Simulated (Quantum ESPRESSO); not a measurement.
# Si (Fd-3m) in Quantum ESPRESSO: further runs, part 2 of 2

Quantum ESPRESSO 7.5. Earlier steps stand in the parts before.

## (3) Phonons, vdW-DF-cx

Contents of pw.in:

```
&CONTROL
  calculation = 'scf'
  prefix = 'pwscf'
  outdir = './tmp'
  pseudo_dir = './pseudo'
  tprnfor = .true.
  tstress = .true.
  disk_io = 'low'
/
&SYSTEM
  ibrav = 0
  nat = 2
  ntyp = 1
  ecutwfc = 36
  nbnd = 9
  input_dft = 'vdw-df-cx'
  occupations = 'smearing'
  smearing = 'fd'
  degauss = 0.00367493
/
&ELECTRONS
  conv_thr = 4d-10
  electron_maxstep = 120
  mixing_beta = 0.5
/
ATOMIC_SPECIES
Si    28.0850 Si.upf
CELL_PARAMETERS angstrom
   0.0000000000    2.7218511865    2.7218511865
   2.7218511865    0.0000000000    2.7218511865
   2.7218511865    2.7218511865    0.0000000000
ATOMIC_POSITIONS crystal
Si     0.5000000000    0.5000000000    0.5000000000
Si     0.7500000000    0.7500000000    0.7500000000
K_POINTS automatic
8 8 8 1 1 1
```

Contents of relax.in:

```
&CONTROL
  calculation = 'vc-relax'
  prefix = 'pwscf'
  outdir = './tmp'
  pseudo_dir = './pseudo'
  tprnfor = .true.
  tstress = .true.
  disk_io = 'low'
  nstep = 40
  forc_conv_thr = 0.0001
  etot_conv_thr = 1d-06
/
&SYSTEM
  ibrav = 0
  nat = 2
  ntyp = 1
  ecutwfc = 36
  nbnd = 9
  input_dft = 'vdw-df-cx'
  occupations = 'smearing'
  smearing = 'fd'
  degauss = 0.00367493
/
&ELECTRONS
  conv_thr = 4d-10
  electron_maxstep = 120
  mixing_beta = 0.5
/
&IONS
  ion_dynamics = 'bfgs'
/
&CELL
  cell_dynamics = 'bfgs'
  press = 0
  press_conv_thr = 0.2
/
ATOMIC_SPECIES
Si    28.0850 Si.upf
CELL_PARAMETERS angstrom
   0.0000000000    2.7218511865    2.7218511865
   2.7218511865    0.0000000000    2.7218511865
   2.7218511865    2.7218511865    0.0000000000
ATOMIC_POSITIONS crystal
Si     0.5000000000    0.5000000000    0.5000000000
Si     0.7500000000    0.7500000000    0.7500000000
K_POINTS automatic
8 8 8 1 1 1
```

Contents of scf2.in:

```
&CONTROL
  calculation = 'scf'
  prefix = 'pwscf'
  outdir = './tmp'
  pseudo_dir = './pseudo'
  tprnfor = .true.
  tstress = .true.
  disk_io = 'low'
/
&SYSTEM
  ibrav = 0
  nat = 2
  ntyp = 1
  ecutwfc = 36
  nbnd = 9
  input_dft = 'vdw-df-cx'
  occupations = 'fixed'
/
&ELECTRONS
  conv_thr = 1d-13
  electron_maxstep = 120
  mixing_beta = 0.5
  startingpot = 'file'
  startingwfc = 'file'
/
ATOMIC_SPECIES
Si    28.0850 Si.upf
CELL_PARAMETERS angstrom
   0.0000000000    2.7262613533    2.7262613533
   2.7262613533    0.0000000000    2.7262613533
   2.7262613533    2.7262613533    0.0000000000
ATOMIC_POSITIONS crystal
Si     0.5000000000    0.5000000000    0.5000000000
Si     0.7500000000    0.7500000000    0.7500000000
K_POINTS automatic
8 8 8 1 1 1
```

Contents of ph.in:

```
phonons of Si
&INPUTPH
  prefix = 'pwscf'
  outdir = './tmp'
  tr2_ph = 1d-16
  fildyn = 'dyn'
  niter_ph = 60
  alpha_mix(1) = 0.7
  epsil = .true.
/
0.0000000000 0.0000000000 0.0000000000
```

Contents of dynmat.in:

```
&INPUT
  fildyn = 'dyn'
  asr = 'crystal'
  lperm = .true.
  filout = 'dynmat.disp'
  fileig = 'dynmat.eig'
/
```

Contents of dynmat_lo.in:

```
&INPUT
  fildyn = 'dyn'
  asr = 'crystal'
  filout = 'dynmat_lo.disp'
  fileig = 'dynmat_lo.eig'
  q(1) = 0
  q(2) = 0
  q(3) = 1
/
```

Potentials or basis: PseudoDojo 0.4.1 SR PBE standard.

Command:

```bash
> OMP_NUM_THREADS=1 pw.x -in pw.in > pw.out
> OMP_NUM_THREADS=1 pw.x -in relax.in > relax.out
> OMP_NUM_THREADS=1 pw.x -in scf2.in > scf2.out
> OMP_NUM_THREADS=1 ph.x -in ph.in > ph.out
> OMP_NUM_THREADS=1 dynmat.x -in dynmat.in > dynmat.out
> OMP_NUM_THREADS=1 dynmat.x -in dynmat_lo.in > dynmat_lo.out
```

pw.out:

```text
This program is part of the open-source Quantum ESPRESSO suite
     for quantum simulation of materials; please cite
         "P. Giannozzi et al., J. Phys.:Condens. Matter 21 395502 (2009);
         "P. Giannozzi et al., J. Phys.:Condens. Matter 29 465901 (2017);
         "P. Giannozzi et al., J. Chem. Phys. 152 154105 (2020);
     in publications or presentations arising from this work. More details at

     IMPORTANT: XC functional enforced from input :
     Exchange-correlation= VDW-DF-CX
                           (   1   4  27   0   1   0   0)
     Any further DFT definition will be discarded
     Please, verify this is what you really want

     Message from routine setup:
     using ibrav=0 with symmetry is DISCOURAGED, use correct ibrav instead

     G-vector sticks info
     --------------------
     sticks:   dense  smooth     PW     G-vecs:    dense   smooth      PW
     Sum         517     517    163                 7823     7823    1459

     Using Slab Decomposition

     bravais-lattice index     =            0
     lattice parameter (alat)  =       7.2741  a.u.
     unit-cell volume          =     272.1571 (a.u.)^3
     number of atoms/cell      =            2
     number of atomic types    =            1
     number of electrons       =         8.00
     number of Kohn-Sham states=            9
     kinetic-energy cutoff     =      36.0000  Ry
     charge density cutoff     =     144.0000  Ry
     scf convergence threshold =      4.0E-10
     mixing beta               =       0.5000
     number of iterations used =            8  plain     mixing
     Exchange-correlation= VDW-DF-CX
                           (   1   4  27   0   1   0   0)

     celldm(1)=   7.274083  celldm(2)=   0.000000  celldm(3)=   0.000000
     celldm(4)=   0.000000  celldm(5)=   0.000000  celldm(6)=   0.000000

     crystal axes: (cart. coord. in units of alat)
               a(1) = (   0.000000   0.707107   0.707107 )
               a(2) = (   0.707107   0.000000   0.707107 )
               a(3) = (   0.707107   0.707107   0.000000 )

     reciprocal axes: (cart. coord. in units 2 pi/alat)
               b(1) = ( -0.707107  0.707107  0.707107 )
               b(2) = (  0.707107 -0.707107  0.707107 )
               b(3) = (  0.707107  0.707107 -0.707107 )

     PseudoPot. # 1 for Si read from file:
     Si.upf
     Pseudo is Norm-conserving + core correction, Zval =  4.0
[... 99 lines left out ...]
     %                                                                      %
     % If you are calculating stress with vdW-DF, please also cite:         %
     %                                                                      %
     %   R. Sabatini et al., J. Phys.: Condens. Matter 24, 424209 (2012).   %
     %                                                                      %
     %%%%%%%%%%%%%%%%%%%%%%%%%%%%%%%%%%%%%%%%%%%%%%%%%%%%%%%%%%%%%%%%%%%%%%%%

     %%%%%%%%%%%%%%%%%%%%%%%%%%%%%%%%%%%%%%%%%%%%%%%%%%%%%%%%%%%%%%%%%%%%%%%%
     %                                                                      %
     %  vdW-DF NEWS:                                                        %
     %                                                                      %
     %  * vdW-DF3 is now available. DOI: 10.1021/acs.jctc.0c00471           %
     %    use with input_dft = 'vdW-DF3-opt1' or 'vdW-DF3-opt2'             %
     %                                                                      %
     %  * Unscreened and range-separated hybrid vdW-DF-cx functionals       %
     %    DOI: 10.1063/1.4986522 and 10.1088/1361-648X/ac2ad2               %
     %    use with input_dft = 'vdW-DF-cx0'    and 'vdW-DF-ahcx'            %
     %  * Unscreened and range-separated hybrid vdW-DF2-b86r functionals    %
     %    DOI: 10.1063/1.4986522 and DOI: 10.1103/PhysRevX.12.041003        %
     %    use with input_dft = 'vdW-DF2-br0' and 'vdW-DF2-ahbr'             %
     %                                                                      %
     %%%%%%%%%%%%%%%%%%%%%%%%%%%%%%%%%%%%%%%%%%%%%%%%%%%%%%%%%%%%%%%%%%%%%%%%

     Starting wfcs are    8 randomized atomic wfcs +    1 random wfcs

     Self-consistent Calculation

     iteration #  1     ecut=    36.00 Ry     beta= 0.50
     Davidson diagonalization with overlap
     ethr =  1.00E-02,  avg # of iterations =  6.6

     Threshold (ethr) on eigenvalues was too large:
     Diagonalizing with lowered threshold

     Davidson diagonalization with overlap
     ethr =  6.33E-04,  avg # of iterations =  1.4

     total energy              =     -16.92806098 Ry
     estimated scf accuracy    <       0.05308958 Ry
[... 36 lines left out ...]
     iteration #  7     ecut=    36.00 Ry     beta= 0.50
     Davidson diagonalization with overlap
     ethr =  7.21E-11,  avg # of iterations =  1.9

     End of self-consistent calculation

          k = 0.0442 0.0442 0.0442 (   956 PWs)   bands (ev):

    -5.7205   5.6190   6.0670   6.0670   8.7581   8.8277   8.8277   9.8187
    13.7041
[... 293 lines left out ...]
    -3.2934  -0.6816   3.7452   4.7124   8.3602   9.6524  10.0933  14.2843
    14.9672

     the Fermi energy is     6.4344 ev

!    total energy              =     -16.92836089 Ry
     estimated scf accuracy    <          1.4E-11 Ry
     smearing contrib. (-TS)   =      -0.00000077 Ry
     internal energy E=F+TS    =     -16.92836012 Ry

     The total energy is F=E-TS. E is the sum of the following terms:
     one-electron contribution =       4.91262576 Ry
     hartree contribution      =       1.08872363 Ry
     xc contribution           =      -6.17305045 Ry
     ewald contribution        =     -16.75665906 Ry

     convergence has been achieved in   7 iterations

     Forces acting on atoms (cartesian axes, Ry/au):

     atom    1 type  1   force =     0.00000000    0.00000000   -0.00000000
     atom    2 type  1   force =    -0.00000000    0.00000000   -0.00000000

     Total force =     0.000000     Total SCF correction =     0.000000

     Computing stress (Cartesian axis) and pressure

          total   stress  (Ry/bohr**3)                   (kbar)     P=        4.52
   0.00003070  -0.00000000   0.00000000            4.52       -0.00        0.00
  -0.00000000   0.00003070   0.00000000           -0.00        4.52        0.00
   0.00000000   0.00000000   0.00003070            0.00        0.00        4.52

=------------------------------------------------------------------------------=
   JOB DONE.
=------------------------------------------------------------------------------=
```

scf2.out:

```text
This program is part of the open-source Quantum ESPRESSO suite
     for quantum simulation of materials; please cite
         "P. Giannozzi et al., J. Phys.:Condens. Matter 21 395502 (2009);
         "P. Giannozzi et al., J. Phys.:Condens. Matter 29 465901 (2017);
         "P. Giannozzi et al., J. Chem. Phys. 152 154105 (2020);
[... 523 lines left out ...]
  -0.00000000   0.00000024   0.00000000           -0.00        0.04        0.00
  -0.00000000   0.00000000   0.00000024           -0.00        0.00        0.04

=------------------------------------------------------------------------------=
   JOB DONE.
=------------------------------------------------------------------------------=
```

It took 7 min on 1 thread of Arm Neoverse V1, shared host; peak memory 0.1 GiB.

What came out:

```yaml
Free_energy: -230.3224 eV
Relaxed_volume: 20.26 Å³/atom
Relaxed_cell: a = 3.856 Å, b = 3.856 Å, c = 3.856 Å, α = 60.00°, β = 60.00°, γ = 60.00°
Space_group_after_relaxing_to_0.05_Å: Fd-3m (No. 227)
Pressure_after_relaxing: 0.0 GPa
Electronic_dielectric_tensor_diagonal: 13.11
Born_charges_mean_of_the_diagonal: Si -0.00 e
Highest_phonon_frequency_at_Γ: 507 cm⁻¹
Static_dielectric_tensor_diagonal: 13.11
```

The path:
| step | energy change (eV) | largest force (eV/Å) | pressure (GPa) | volume (Å³) |
| --- | --- | --- | --- | --- |
| 1 | 0.0000 | 0.0000 | 0.45 | 40.33 |
| 2 | -0.0002 | 0.0000 | 0.24 | 40.42 |
| 3 | -0.0003 | 0.0000 | 0.01 | 40.52 |
| 4 | -0.0003 | 0.0000 | 0.00 | 40.53 |

Final structure:
```cif
data_structure
_symmetry_space_group_name_H-M 'P 1'
_symmetry_Int_Tables_number 1
_cell_length_a 3.8555
_cell_length_b 3.8555
_cell_length_c 3.8555
_cell_angle_alpha 60.000
_cell_angle_beta 60.000
_cell_angle_gamma 60.000
_cell_volume 40.53
loop_
_atom_site_label
_atom_site_type_symbol
_atom_site_fract_x
_atom_site_fract_y
_atom_site_fract_z
_atom_site_occupancy
Si1 Si 0.50000 0.50000 0.50000 1
Si2 Si 0.75000 0.75000 0.75000 1
```

Levels at points of the mesh, in eV from the valence-band top:
| k point | band 1 | band 2 | band 3 | band 4 | band 5 | band 6 | band 7 | band 8 |
| --- | --- | --- | --- | --- | --- | --- | --- | --- |
| (0.06, 0.06, 0.06) | -11.76 | -0.45 | 0.00 | 0.00 | 2.68 | 2.76 | 2.76 | 3.70 |

Phonon frequencies in cm⁻¹ (negative: imaginary):
```tsv
q point	frequencies
(0.000, 0.000, 0.000)	8 8 8 507 507 507
```

Electronic dielectric tensor:
```
13.11  0.00  0.00
 0.00 13.11  0.00
 0.00  0.00 13.11
```

Born effective charge tensors (e):
atom 1, Si
```
0.00 0.00 0.00
0.00 0.00 0.00
0.00 0.00 0.00
```
atom 2, Si
```
0.00 0.00 0.00
0.00 0.00 0.00
0.00 0.00 0.00
```

Optical modes at Γ, degenerate ones joined, polar ones without the macroscopic field:
```csv
cm⁻¹,components,symmetry,active in,"IR intensity, summed ((D/Å)²/amu)"
507,3,T2g,Raman,0.00
```

Static dielectric tensor, electrons and zone-centre modes:
```
13.11  0.00  0.00
 0.00 13.11  0.00
 0.00  0.00 13.11
```

Caveat: the potentials were made for another functional, which shifts forces and pressure.
